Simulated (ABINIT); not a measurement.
# BaFeO3 (Pm-3m) in ABINIT: a series of runs

Aim: see how the results for BaFeO3 move with the level of theory and the settings. Levels: LDA, PBE, PBEsol. Tasks: single point.

All numbers are computed with ABINIT 10.8.3 (patched build); they aren't measurements. Logs are shortened: lines on timing, memory, paths and dates and some standing lists are left out, and cuts for length are marked. The log counts tension as positive stress, the text compression.

## 1. The crystal as given

Symmetry: Pm-3m, No. 221, cubic system. The conventional cell has a = 4.020 Å, b = 4.020 Å, c = 4.020 Å, α = 90.00°, β = 90.00°, γ = 90.00°. Ba (site symmetry m-3m) is surrounded by 12 O at 2.84 Å. Fe (site symmetry m-3m) has 6 O at 2.01 Å as nearest neighbours. O (site symmetry 4/mmm) is surrounded by 2 Fe at 2.01 Å.

## 2. Single point, LDA, collinear spin, ferromagnetic start

Contents of run.abi:

```
# Pseudopotentials
pp_dirpath "./"
pseudos "Ba.LDA_PW-JTH.xml, Fe.LDA_PW-JTH.xml, O.LDA_PW-JTH.xml"

# Structure
acell 3*1.0
rprim
     7.5966990210     0.0000000000     0.0000000000
     0.0000000000     7.5966990210     0.0000000000
     0.0000000000     0.0000000000     7.5966990210
ntypat 3
znucl 56 26 8
natom 5
typat 1 2 3 3 3
xred
     0.0000000000     0.0000000000     0.0000000000
     0.5000000000     0.5000000000     0.5000000000
     0.5000000000     0.0000000000     0.5000000000
     0.0000000000     0.5000000000     0.5000000000
     0.5000000000     0.5000000000     0.0000000000

# Plane-wave basis
ecut 625.861884 eV
pawecutdg 45.0

# k points
kptopt 1
ngkpt 4 4 4
nshiftk 1
shiftk 0.0 0.0 0.0

# Exchange and correlation
ixc 7

# Bands and occupations
nband 28
occopt 3
tsmear 0.05 eV

# Spin
nsppol 2
spinat
     0.0000000000     0.0000000000     0.0000000000
     0.0000000000     0.0000000000     3.0000000000
     0.0000000000     0.0000000000     0.0000000000
     0.0000000000     0.0000000000     0.0000000000
     0.0000000000     0.0000000000     0.0000000000

# SCF cycle
nstep 100
tolvrs 1.0e-9

# Output
iomode 3
prtwf 0
prtden 0
prteig 0
prtebands 0
```

Potentials or basis: JTH PAW LDA v2.0.

Started as:

```bash
> abinit run.abi > log 2>&1
```

run.abo:

```text
.Version 10.8.3 of ABINIT
 Symmetries : space group Pm -3 m (#221); Bravais cP (primitive cubic)
================================================================================
 Values of the parameters that define the memory need of the present run
     intxc =       0    ionmov =       0      iscf =      17    lmnmax =      18
     lnmax =       6     mgfft =      36  mpssoang =       3    mqgrid =    3001
     natom =       5  nloc_mem =       2    nspden =       2   nspinor =       1
    nsppol =       2      nsym =      48    n1xccc =       1    ntypat =       3
    occopt =       3   xclevel =       1
       mpw =        2324          nfft =       46656          nkpt =          10
 PAW method is used; the additional fine FFT grid is defined by:
   mgfftf=        48    nfftf =    110592
================================================================================
================================================================================

--------------------------------------------------------------------------------
------------- Echo of variables that govern the present computation ------------
--------------------------------------------------------------------------------
 -outvars: echo values of preprocessed input variables --------
            acell      1.0000000000E+00  1.0000000000E+00  1.0000000000E+00 Bohr
              amu      1.37327000E+02  5.58470000E+01  1.59994000E+01
             ecut      2.30000000E+01 Hartree
              ixc           7
         kptrlatt        4    0    0      0    4    0      0    0    4
          kptrlen      3.03867961E+01
            natom           5
            nband          28
            ngfft          36      36      36
          ngfftdg          48      48      48
             nkpt          10
           nspden           2
           nsppol           2
            nstep         100
             nsym          48
           ntypat           3
           occopt           3
        pawecutdg      4.50000000E+01 Hartree
           prtden           0
        prtebands           0
           prteig           0
            prtwf           0
            rprim      7.5966990210E+00  0.0000000000E+00  0.0000000000E+00
                       0.0000000000E+00  7.5966990210E+00  0.0000000000E+00
                       0.0000000000E+00  0.0000000000E+00  7.5966990210E+00
          spgroup         221
           spinat      0.0000000000E+00  0.0000000000E+00  0.0000000000E+00
                       0.0000000000E+00  0.0000000000E+00  3.0000000000E+00
                       0.0000000000E+00  0.0000000000E+00  0.0000000000E+00
                       0.0000000000E+00  0.0000000000E+00  0.0000000000E+00
                       0.0000000000E+00  0.0000000000E+00  0.0000000000E+00
           tolvrs      1.00000000E-09
           tsmear      1.83746611E-03 Hartree
            typat      1  2  3  3  3
           useylm           1
           xangst      0.0000000000E+00  0.0000000000E+00  0.0000000000E+00
                       2.0099999986E+00  2.0099999986E+00  2.0099999986E+00
                       2.0099999986E+00  0.0000000000E+00  2.0099999986E+00
                       0.0000000000E+00  2.0099999986E+00  2.0099999986E+00
                       2.0099999986E+00  2.0099999986E+00  0.0000000000E+00
            xcart      0.0000000000E+00  0.0000000000E+00  0.0000000000E+00
                       3.7983495105E+00  3.7983495105E+00  3.7983495105E+00
                       3.7983495105E+00  0.0000000000E+00  3.7983495105E+00
                       0.0000000000E+00  3.7983495105E+00  3.7983495105E+00
                       3.7983495105E+00  3.7983495105E+00  0.0000000000E+00
             xred      0.0000000000E+00  0.0000000000E+00  0.0000000000E+00
                       5.0000000000E-01  5.0000000000E-01  5.0000000000E-01
                       5.0000000000E-01  0.0000000000E+00  5.0000000000E-01
                       0.0000000000E+00  5.0000000000E-01  5.0000000000E-01
                       5.0000000000E-01  5.0000000000E-01  0.0000000000E+00
            znucl       56.00000   26.00000    8.00000

================================================================================

 chkinp: Checking input parameters for consistency.

================================================================================
== DATASET  1 ==================================================================

--- !DatasetInfo
iteration_state: {dtset: 1, }
dimensions: {natom: 5, nkpt: 10, mband: 28, nsppol: 2, nspinor: 1, nspden: 2, mpw: 2324, }
cutoff_energies: {ecut:  23.0, pawecutdg:  45.0, }
electrons: {nelect:   4.40000000E+01, charge:   0.00000000E+00, occopt:   3.00000000E+00, tsmear:   1.83746611E-03, }
meta: {optdriver: 0, ionmov: 0, optcell: 0, iscf: 17, paral_kgb: 0, }
[... 160 lines left out ...]
    3       0.000000000000      0.000000000000      0.000000000000
    4       0.000000000000      0.000000000000      0.000000000000
    5       0.000000000000      0.000000000000      0.000000000000

 cartesian coordinates (angstrom) at end:
    1      0.00000000000000     0.00000000000000     0.00000000000000
    2      2.00999999863756     2.00999999863756     2.00999999863756
    3      2.00999999863756     0.00000000000000     2.00999999863756
    4      0.00000000000000     2.00999999863756     2.00999999863756
    5      2.00999999863756     2.00999999863756     0.00000000000000

 cartesian forces (hartree/bohr) at end:
    1     -0.00000000000000    -0.00000000000000    -0.00000000000000
    2     -0.00000000000000    -0.00000000000000    -0.00000000000000
    3     -0.00000000000000    -0.00000000000000    -0.00000000000000
    4     -0.00000000000000    -0.00000000000000    -0.00000000000000
    5     -0.00000000000000    -0.00000000000000    -0.00000000000000
 frms,max,avg= 0.0000000E+00 0.0000000E+00   0.000E+00  0.000E+00  0.000E+00 h/b

 cartesian forces (eV/Angstrom) at end:
    1     -0.00000000000000    -0.00000000000000    -0.00000000000000
    2     -0.00000000000000    -0.00000000000000    -0.00000000000000
    3     -0.00000000000000    -0.00000000000000    -0.00000000000000
    4     -0.00000000000000    -0.00000000000000    -0.00000000000000
    5     -0.00000000000000    -0.00000000000000    -0.00000000000000
 frms,max,avg= 0.0000000E+00 0.0000000E+00   0.000E+00  0.000E+00  0.000E+00 e/A
 length scales=  1.000000000000  1.000000000000  1.000000000000 bohr
              =  0.529177210544  0.529177210544  0.529177210544 angstroms
 Fermi (or HOMO) energy (hartree) =   0.14204   Average Vxc (hartree)=  -0.42983
 Magnetization (Bohr magneton)=  3.49848909E+00
 Total spin up =  2.37492445E+01   Total spin down =  2.02507555E+01
 Eigenvalues (hartree) for nkpt=  10  k points, SPIN UP:
 kpt#   1, nband= 28, wtk=  0.01563, kpt=  0.0000  0.0000  0.0000 (reduced coord)
  -3.14392   -1.90764   -1.90764   -1.90764   -0.79004   -0.51138   -0.47309   -0.47309
  -0.24441   -0.24441   -0.24441   -0.00595   -0.00595   -0.00595    0.01240    0.01240
   0.01240    0.04850    0.04850    0.06951    0.06951    0.06951    0.10066    0.10066
   0.10066    0.30194    0.30194    0.35035
      occupation numbers for kpt#   1
   1.00000    1.00000    1.00000    1.00000    1.00000    1.00000    1.00000    1.00000
   1.00000    1.00000    1.00000    1.00000    1.00000    1.00000    1.00000    1.00000
   1.00000    1.00000    1.00000    1.00000    1.00000    1.00000    1.00000    1.00000
   1.00000    0.00000    0.00000    0.00000
 prteigrs : prtvol=0 or 1, do not print more k-points.

 Eigenvalues (hartree) for nkpt=  10  k points, SPIN DOWN:
 kpt#   1, nband= 28, wtk=  0.01563, kpt=  0.0000  0.0000  0.0000 (reduced coord)
  -3.02182   -1.78956   -1.78956   -1.78956   -0.78936   -0.50163   -0.46201   -0.46201
  -0.24320   -0.24320   -0.24320    0.00142    0.00142    0.00142    0.08190    0.08190
   0.08190    0.11086    0.11086    0.11086    0.11420    0.11420    0.11420    0.14739
   0.14739    0.30404    0.30404    0.36280
      occupation numbers for kpt#   1
   1.00000    1.00000    1.00000    1.00000    1.00000    1.00000    1.00000    1.00000
   1.00000    1.00000    1.00000    1.00000    1.00000    1.00000    1.00000    1.00000
   1.00000    1.00000    1.00000    1.00000    1.00000    1.00000    1.00000    0.05136
   0.05136    0.00000    0.00000    0.00000
 prteigrs : prtvol=0 or 1, do not print more k-points.

--- !EnergyTerms
iteration_state     : {dtset: 1, }
comment             : Components of total free energy in Hartree
kinetic             :  4.33257489876299E+01
hartree             :  5.44521428201272E+01
xc                  : -2.15247117904676E+01
Ewald energy        : -1.29261074137194E+02
psp_core            :  1.06713928020786E+01
local_psp           : -1.49498480255595E+02
PAW spherical_terms : -7.26627192560882E+00
internal            : -1.99101253499029E+02
'-kT*entropy'       : -5.39141754522246E-04
total_energy        : -1.99101792640784E+02
total_energy_eV     : -5.41783578181559E+03
...

--- !EnergyTermsDC
iteration_state     : {dtset: 1, }
comment             : '"Double-counting" decomposition of free energy'
band_energy         : -2.24984177042452E+01
Ewald energy        : -1.29261074137194E+02
psp_core            :  1.06713928020786E+01
xc_dc               : -5.20717644410871E+01
PAW spherical_terms : -5.94139363970019E+00
internal            : -1.99101257120148E+02
'-kT*entropy'       : -5.39141754522246E-04
total_energy_dc     : -1.99101796261902E+02
total_energy_dc_eV  : -5.41783588035123E+03
...

--- !EnergyTermsWithPAWCore
iteration_state     : {dtset: 1, }
comment             : 'Components of total free energy, including PAW core contributions'
Total energy        : -9.62452101411439E+03
Total energy DC     : -9.62452101773551E+03
Total energy (eV)   : -2.61896558747627E+05
Total energy DC (eV): -2.61896558846163E+05
...

 Cartesian components of stress tensor (hartree/bohr^3)
  sigma(1 1)=  5.95632672E-04  sigma(3 2)=  0.00000000E+00
  sigma(2 2)=  5.95632672E-04  sigma(3 1)=  0.00000000E+00
  sigma(3 3)=  5.95632672E-04  sigma(2 1)=  0.00000000E+00

-Cartesian components of stress tensor (GPa)         [Pressure= -1.7524E+01 GPa]
- sigma(1 1)=  1.75241182E+01  sigma(3 2)=  0.00000000E+00
- sigma(2 2)=  1.75241182E+01  sigma(3 1)=  0.00000000E+00
- sigma(3 3)=  1.75241182E+01  sigma(2 1)=  0.00000000E+00

== END DATASET(S) ==============================================================
================================================================================

 -outvars: echo values of variables after computation  --------
            acell      1.0000000000E+00  1.0000000000E+00  1.0000000000E+00 Bohr
           etotal     -1.9910179626E+02
            fcart     -0.0000000000E+00 -0.0000000000E+00 -0.0000000000E+00
                      -0.0000000000E+00 -0.0000000000E+00 -0.0000000000E+00
                      -0.0000000000E+00 -0.0000000000E+00 -0.0000000000E+00
                      -0.0000000000E+00 -0.0000000000E+00 -0.0000000000E+00
                      -0.0000000000E+00 -0.0000000000E+00 -0.0000000000E+00
            rprim      7.5966990210E+00  0.0000000000E+00  0.0000000000E+00
                       0.0000000000E+00  7.5966990210E+00  0.0000000000E+00
                       0.0000000000E+00  0.0000000000E+00  7.5966990210E+00
           strten      5.9563267152E-04  5.9563267152E-04  5.9563267152E-04
                       0.0000000000E+00  0.0000000000E+00  0.0000000000E+00
           xangst      0.0000000000E+00  0.0000000000E+00  0.0000000000E+00
                       2.0099999986E+00  2.0099999986E+00  2.0099999986E+00
                       2.0099999986E+00  0.0000000000E+00  2.0099999986E+00
                       0.0000000000E+00  2.0099999986E+00  2.0099999986E+00
                       2.0099999986E+00  2.0099999986E+00  0.0000000000E+00
             xred      0.0000000000E+00  0.0000000000E+00  0.0000000000E+00
                       5.0000000000E-01  5.0000000000E-01  5.0000000000E-01
                       5.0000000000E-01  0.0000000000E+00  5.0000000000E-01
                       0.0000000000E+00  5.0000000000E-01  5.0000000000E-01
                       5.0000000000E-01  5.0000000000E-01  0.0000000000E+00
 Calculation completed.
```

Wall time 2.5 min (1 thread of Arm Neoverse N1, shared host); peak memory 0.14 GiB.

What came out:

* Free energy: -5417.8359 eV
* Band gap on the k mesh: none (metal or under the smearing width)
* Net moment: 3.50 μB per cell
* Site moments: Ba +0.01; Fe +2.90; O +0.13 μB
* Valence electrons inside the program's atomic spheres: Ba 6.52; Fe 14.13; O 4.43

Caveat: the k mesh is coarse (spacing up to 0.39 Å⁻¹), so the values aren't converged; the cutoff is too short for stress, so the log's stress isn't used; this set's barium file shifts pressures by 1.5 GPa and gaps by 0.1 eV against other sets; a cell with one magnetic atom can't hold antiferromagnetic order, which such compounds often take; semilocal functionals often make such compounds metallic where correlation or magnetic order opens a gap, which also shifts bond lengths. Spin-orbit coupling is left out, which matters for the levels of Ba.

## 3. Single point, LDA, collinear spin, ferromagnetic start

run.abi: that of step 2 with these lines changed.

```diff
@@ -5,7 +5,7 @@
 # Structure
-acell 3*1.0
+acell 3*1.0 Angstrom
 rprim
-     7.5966990210     0.0000000000     0.0000000000
-     0.0000000000     7.5966990210     0.0000000000
-     0.0000000000     0.0000000000     7.5966990210
+     4.0200000000     0.0000000000     0.0000000000
+     0.0000000000     4.0200000000     0.0000000000
+     0.0000000000     0.0000000000     4.0200000000
 ntypat 3
@@ -22,3 +22,3 @@
 # Plane-wave basis
-ecut 625.861884 eV
+ecut 23.0
 pawecutdg 45.0
@@ -27,3 +27,3 @@
 kptopt 1
-ngkpt 4 4 4
+ngkpt 3 3 3
 nshiftk 1
@@ -55,4 +55,9 @@
 prtwf 0
-prtden 0
 prteig 0
 prtebands 0
+enunit 1
+prtvol 2
+prtden 1
+prtvha 1
+prtvclmb 1
+prtpot 1
```

Potentials or basis: JTH PAW LDA v2.0.

Started as:

```bash
> abinit run.abi > log 2>&1
```

Run time: 66 s. Hardware: 1 thread of Arm Neoverse N1, shared host; peak memory 0.13 GiB.

It converged, with:

```
Free energy                                           : -5417.8680 eV
Band gap on the k mesh                                : none (metal or under the smearing width)
Net moment                                            : 3.49 μB per cell
Site moments                                          : Ba +0.01; Fe +2.86; O +0.14 μB
Valence electrons inside the program's atomic spheres : Ba 6.52; Fe 14.12; O 4.43
```

Levels at points of the mesh, in eV from the Fermi level:
Spin up:
| k point | band 20 | band 21 | band 22 | band 23 | band 24 | band 25 | band 26 | band 27 | band 28 |
| --- | --- | --- | --- | --- | --- | --- | --- | --- | --- |
| (0.00, 0.00, 0.00) | -1.27 | -1.27 | -1.27 | -0.42 | -0.42 | -0.42 | 5.06 | 5.06 | 6.38 |
Spin down:
```tsv
k point	band 16	band 17	band 18	band 19	band 20	band 21	band 22	band 23	band 24	band 25
(0.00, 0.00, 0.00)	-0.91	-0.91	-0.12	-0.12	-0.12	-0.12	-0.12	-0.12	0.79	0.79
```

Caveat: the k mesh is coarse (spacing up to 0.52 Å⁻¹), so the values aren't converged; the cutoff is too short for stress, so the log's stress isn't used; this set's barium file shifts pressures by 1.5 GPa and gaps by 0.1 eV against other sets; a cell with one magnetic atom can't hold antiferromagnetic order, which such compounds often take; semilocal functionals often make such compounds metallic where correlation or magnetic order opens a gap, which also shifts bond lengths.

## 4. Single point, PBE, collinear spin, ferromagnetic start

Contents of run.abi:

```
pp_dirpath "./"
pseudos "Ba.GGA_PBE-JTH.xml, Fe.GGA_PBE-JTH.xml, O.GGA_PBE-JTH.xml"

acell 4.02 4.02 4.02 Angstrom
rprim
     1.0000000000     0.0000000000     0.0000000000
     0.0000000000     1.0000000000     0.0000000000
     0.0000000000     0.0000000000     1.0000000000
ntypat 3
znucl 56 26 8
natom 5
typat 1 2 3 3 3
xred
     0.0000000000     0.0000000000     0.0000000000
     0.5000000000     0.5000000000     0.5000000000
     0.5000000000     0.0000000000     0.5000000000
     0.0000000000     0.5000000000     0.5000000000
     0.5000000000     0.5000000000     0.0000000000

ecut 23.0
pawecutdg 45.0

kptopt 1
ngkpt 4 4 4
nshiftk 1
shiftk 0.0 0.0 0.0

ixc 11

nband 28
occopt 3
tsmear 0.05 eV

nsppol 2
spinat
     0.0000000000     0.0000000000     0.0000000000
     0.0000000000     0.0000000000     3.0000000000
     0.0000000000     0.0000000000     0.0000000000
     0.0000000000     0.0000000000     0.0000000000
     0.0000000000     0.0000000000     0.0000000000

nstep 100
tolvrs 1.0e-9

iomode 3
prtwf 0
prtden 0
prteig 0
prtebands 0
```

Potentials or basis: JTH PAW PBE v2.0.

Started as:

```bash
> abinit run.abi > log 2>&1
```

Wall time 3.5 min (1 thread of Arm Neoverse N1, shared host); peak memory 0.18 GiB.

It converged, with:

| Quantity | Value |
| --- | --- |
| Free energy | -5410.5022 eV |
| Band gap on the k mesh | none (metal or under the smearing width) |
| Net moment | 3.57 μB per cell |
| Site moments | Ba +0.01; Fe +3.02; O +0.12 μB |
| Valence electrons inside the program's atomic spheres | Ba 6.54; Fe 14.10; O 4.47 |

Levels at points of the mesh, in eV from the Fermi level:
Spin up:
| k point | band 21 | band 22 | band 23 | band 24 | band 25 | band 26 | band 27 | band 28 |
| --- | --- | --- | --- | --- | --- | --- | --- | --- |
| (0.00, 0.00, 0.00) | -2.02 | -2.02 | -1.15 | -1.15 | -1.15 | 4.45 | 4.45 | 5.73 |
| (0.50, 0.00, 0.00) | -1.82 | -1.82 | -1.16 | -1.16 | -0.34 | 6.31 | 6.88 | 7.66 |
| (0.50, 0.50, 0.00) | -1.71 | -1.59 | -1.59 | -1.10 | 1.73 | 7.09 | 7.40 | 8.95 |
| (0.50, 0.50, 0.50) | -1.02 | -1.02 | -1.02 | 1.73 | 1.73 | 5.92 | 5.92 | 5.92 |
Spin down:
```tsv
k point	band 18	band 19	band 20	band 21	band 22	band 23
(0.00, 0.00, 0.00)	-0.91	-0.91	-0.91	-0.66	-0.66	-0.66
(0.50, 0.00, 0.00)	-2.43	-1.60	-1.60	-0.61	0.17	0.72
(0.50, 0.50, 0.00)	-1.52	-1.52	-0.71	0.63	0.63	0.78
(0.50, 0.50, 0.50)	-0.63	-0.63	-0.63	1.07	1.07	1.07
```

Caveat: the k mesh is coarse (spacing up to 0.39 Å⁻¹), so the values aren't converged; the cutoff is too short for stress, so the log's stress isn't used; this set's barium file shifts pressures by 1.5 GPa and gaps by 0.1 eV against other sets; a cell with one magnetic atom can't hold antiferromagnetic order, which such compounds often take; semilocal functionals often make such compounds metallic where correlation or magnetic order opens a gap, which also shifts bond lengths. The run has no spin-orbit coupling, so splittings on Ba are missing.

(Part 1 of 2 ends here.)
